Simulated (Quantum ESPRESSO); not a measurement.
# YbS under changes of volume

One of the cells (22.870 Å³/atom); the others are scaled copies at fixed shape and fractional positions:

```
Yb S
1.0
     0.00000    2.83850    2.83850
     2.83850    0.00000    2.83850
     2.83850    2.83850    0.00000
Yb S
1 1
Direct
  0.50000 0.50000 0.50000
  0.00000 0.00000 0.00000
```

| Item | Value |
| --- | --- |
| Program | Quantum ESPRESSO 7.5 |
| Functional | PBEsol |
| Potentials or basis | SSSP 1.3 efficiency PBE |
| Cutoff | 748 eV |
| Density cutoff | 5987 eV |
| k mesh | 8 × 8 × 8 |
| Occupations | fermi-dirac, width 0.05 eV |
| Spin | collinear spin, ferromagnetic start |
| Starting moments | [1.0, 0.0] μB |

| volume (Å³/atom) | energy over the lowest point (meV/atom) | pressure (GPa) |
| --- | --- | --- |
| 21.498 | 0.00 | -4.3 |
| 21.955 | 13.35 | -5.3 |
| 22.413 | 29.73 | -6.4 |
| 22.870 | ? | ? |
| 23.327 | 70.27 | -8.0 |
| 23.785 | 93.80 | -8.7 |
| 24.242 | 119.15 | -9.2 |

What does the run at 22.870 Å³/atom give?

Energy over the lowest point 48.81 meV/atom; pressure -7.2 GPa.

Worked out: A Birch-Murnaghan fit of order 3 (a polynomial in V^(-2/3)) to the other rows has no minimum within the range. It gives 48.82 meV/atom at 22.870 Å³/atom, against the run's 48.81, and -dE/dV = -7.1 GPa, against -7.2.

Energies are extrapolated to zero smearing.

Caveats: the potentials were made for another functional, which shifts forces and pressure; without U or exact exchange the f levels are misplaced, which can shift volumes.

Cost: 7 timed runs behind this (PBEsol single point; inputs of 2 atoms) needed 73 to 91 s of wall time each (median 83 s), on 2 MPI ranks of Arm Neoverse V2. Launch command: `OMP_NUM_THREADS=1 mpirun -n 2 pw.x -nk 2 -in pw.in > pw.out`. The hosts were shared, so the times are rough.
